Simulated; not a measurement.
A run of the program is set up as follows.

File input.yaml:

```yaml
crystal:
  lattice:
    - [-3.80268156, -0.05658243, -0.02181512]
    - [-0.02191438, -0.03167986, -4.13033488]
    - [-0.11316485, -7.97351199, -0.06307272]
  atoms:
    - { symbol: Ba, position: [0.04486322, 0.90916552, 0.49511477] }
    - { symbol: Ba, position: [0.00814907, 0.9218096, 0.02441397] }
    - { symbol: Ti, position: [0.45719229, 0.52057169, 0.20538669] }
    - { symbol: Ti, position: [0.50231709, 0.47064326, 0.76225275] }
    - { symbol: O, position: [0.48144089, 0.03993233, 0.24039032] }
    - { symbol: O, position: [0.45628989, 0.07297889, 0.69356516] }
    - { symbol: O, position: [0.5380255, 0.54058565, 0.44980358] }
    - { symbol: O, position: [0.5290554, 0.55799572, 0.03050014] }
    - { symbol: O, position: [0.98202325, 0.45739828, 0.26038045] }
    - { symbol: O, position: [0.00064341, 0.50891906, 0.83819216] }
hamiltonian:
  xc: r2scan
  pseudopotentials: { kind: paw }
  hubbard: { sites: [{ species: Ti, l: d, u_eff: 1.0 }] }
kpoints:
  mp_grid: { grid: [7, 7, 4] }
  band_path:
    path:
      - [[0.0, -0.5, 0.0], [0.0, 0.0, 0.0], [-0.5, 0.0, 0.0]]
      - [[-0.5, -0.5, 0.0], [0.0, 0.0, 0.0], [0.0, 0.0, -0.5]]
      - [[0.0, -0.5, -0.5], [0.0, 0.0, 0.0], [-0.5, 0.0, -0.5]]
      - [[-0.5, -0.5, -0.5], [0.0, 0.0, 0.0]]
    npoints: 10
scf:
  occupations: { method: fermi_dirac, width: 0.05 }
  n_extra_bands: 25
output:
  forces: true
  stress: true
  eigenvalues: true
  fatbands: false
```

Potentials or basis: built-in PAW.

Command:

```console
$ dft run input.yaml --threads 4 --pin off --max-ram 11264MiB --backend cpu --events-out ev --progress --plain --runs-dir out
```

Problem. What does it give for the pressure?

Solution. 34.8 GPa.

Problem. Predict the band gap on the k mesh.

Solution. 0.53 eV, indirect (least direct gap 0.63 eV).

Problem. What does it give for the band gap along the path?

Solution. 0.48 eV, indirect (least direct gap 0.63 eV).

Eigenvalues of the final occupation matrices:
| site | spin | trace | eigenvalues |
| --- | --- | --- | --- |
| site 1 | 1 | 1.27 | 0.16 0.22 0.24 0.28 0.36 |
| site 2 | 1 | 1.16 | 0.17 0.20 0.22 0.26 0.30 |

Caveat: the pressure on the cell as given is tens of GPa; spin-orbit coupling is left out, which moves the levels of the heavy elements; the PAW data sets come from PBE, with cores solved anew for the run's functional, which leaves a small shift of forces and pressure; forces of over 1 eV/Å show positions far from the minimum, so gaps and moduli don't describe the material at rest.

Run time: the r2SCAN+U band structure behind this (10 atoms in its input) took 78 s of wall time on 4 threads of Arm Neoverse V2, with a peak memory of 1.5 GiB. The host was shared, and the program was a development build.
